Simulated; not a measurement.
How settings move the results for ScPd

```
Sc Pd
1.0
     3.28300    0.00000    0.00000
     0.00000    3.28300    0.00000
     0.00000    0.00000    3.28300
Sc Pd
1 1
Direct
  0.50000 0.50000 0.50000
  0.00000 0.00000 0.00000
```

Atom numbers follow the list: Sc1, Pd2.

The cell is COD entry 1523179, as deposited and not checked against the literature; nothing was relaxed.

Spin polarisation is left out, and whether a magnetic state lies lower isn't shown here.

All numbers below come from DFT, PBE, all-electron LAPW, scalar-relativistic.

Settings: a Γ-centred 12×12×12 k mesh, Fermi–Dirac smearing of 0.05 eV, basis error target 0.25 meV/atom, no spin polarisation. One setting is then changed at a time.

```csv
LAPW cutoff (eV),free energy less the base's (meV/atom),P (GPa)
270 (base),0.0,3.54
90,129,5.02
120,23.9,3.79
180,1.3,3.56
400,0.0,3.54
```

Timing: 5 timed runs behind this (inputs of 2 atoms) took 19 to 56 s of wall time each (median 26 s), on one thread of Arm Neoverse V1 (where recorded). Some hosts were shared, so the times are rough. The program was a development build.
